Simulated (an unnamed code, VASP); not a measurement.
ScAl: VASP beside the unnamed code

```xyz
2
Lattice="3.1764 0.0000 0.0000 0.0000 3.1764 0.0000 0.0000 0.0000 3.1764" Properties=species:S:1:pos:R:3 pbc="T T T"
Sc    1.5882    1.5882    1.5882
Al    0.0000    0.0000    0.0000
```

Change from the starting cell: equal strain along all axes, cell held, atoms relaxed: -6.0 %.

Alike in both runs: task single point; functional PBE; k mesh 12 × 12 × 12; occupations gaussian, width 0.1 eV; no spin polarisation.

|  | VASP | unnamed code |
| --- | --- | --- |
| version | VASP 6.6.1 | unnamed code |
| potentials or method | VASP PAW PBE potentials, release 64 (Sc_sv, Al) | scalar-relativistic, plane waves, PAW |
| plane-wave cutoff (eV) | 520 | 420 |
| valence electrons in the cell | 14 | 14 |

The unnamed code gave:

| Quantity | Value |
| --- | --- |
| gap on the k mesh at the Fermi level (eV) | none |
| pressure (GPa) | 20.5 |

Problem. Estimate VASP's values.

Solution. gap on the k mesh at the Fermi level (eV): none; pressure (GPa): 20.7.

A gap of «none» marks a metal or a gap that the smearing closes.

Caveats: so large a pressure means that the cell lies far from this level's equilibrium, or that cutoff or potentials fall short (VASP).
